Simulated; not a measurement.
**YZn: one input, then a changed one**

The cell is the one relaxed in the Materials Project (mp-2516), not relaxed further here; entries there can be hypothetical. The listed cell was then made from it by scaling, straining or moving an atom.

First run: DFT, PBEsol, all-electron LAPW, scalar-relativistic.

Command: `dft run input.yaml --threads 1 --pin off --max-ram 2048MiB --backend cpu --events-out ev --progress --plain --runs-dir out` The run took 110 s on 1 thread of Arm Neoverse N1 (shared host), peak memory 0.45 GiB.

```yaml
crystal:
  lattice:
    - [3.56236652, 0.0, 0.0]
    - [0.0, 3.56236652, 0.0]
    - [0.0, 0.0, 3.56236652]
  atoms:
    - { symbol: "Y", position: [0.0, 0.0, 0.0] }
    - { symbol: Zn, position: [0.5, 0.5, 0.5336854727] }
kpoints:
  mp_grid: { grid: [10, 10, 10] }
scf:
  occupations: { method: fermi_dirac, width: 0.05 }
hamiltonian:
  xc: pbesol
  pseudopotentials: { kind: all_electron, lapw: { basis_error: 0.0005 } }
output:
  forces: true
  stress: true
  eigenvalues: true
```

Result: converged; pressure -1.93 GPa; largest force 0.316 eV/Å; 10 SCF iterations.

Spin polarisation is left out, and whether a magnetic state lies lower isn't shown here.

A second input differs as follows:

```diff
@@ -11,4 +11,5 @@
 scf:
   occupations: { method: fermi_dirac, width: 0.05 }
+  max_iter: 50
 hamiltonian:
   xc: pbesol
@@ -17,4 +18,4 @@
   forces: true
   stress: true
-  eigenvalues: true
+  eigenvalue: true
```

What is wrong with it, and what does the program do?

The fault is a misspelt key. The run refused before any iteration. The log ends:
```
Error: YAML parse error: error: line 20 column 3: unknown field `eigenvalue`, expected one of write_density, write_potential, write_potential_components, volumetric_format, write_bands, fatbands, populations, hubbard, elf, band_densities, bader, dos, optics, efg, charged_corrections, wannier, polarization, topological_invariants, transmission, current_voltage, crpa, pair_interaction, rpa_energy, embedding, core_levels, xc_energy_on_converged_density, boltztrap, local_orbitals, orbitals, eigenstates, states_by_energy, atomic_orbital_hamiltonian, active_space, given_orbital_levels, support_matrices, forces, stress, cutoff_correction, eigenvalues, band_residual_tolerance, publish_guard_bands
  --> <input>:20:3
   |
18 |   forces: true
19 |   stress: true
20 |   eigenvalue: true
   |   ^ unknown field `eigenvalue`, expected one of write_density, write_potential, write_potential_components, volumetric_format, write_bands, fatbands, populations, hubbard, elf, band_densities, bader, dos, optics, efg, charged_corrections, wannier, polarization, topological_invariants, transmission, current_voltage, crpa, pair_interaction, rpa_energy, embedding, core_levels, xc_energy_on_converged_density, boltztrap, local_orbitals, orbitals, eigenstates, states_by_energy, atomic_orbital_hamiltonian, active_space, given_orbital_levels, support_matrices, forces, stress, cutoff_correction, eigenvalues, band_residual_tolerance, publish_guard_bands
```
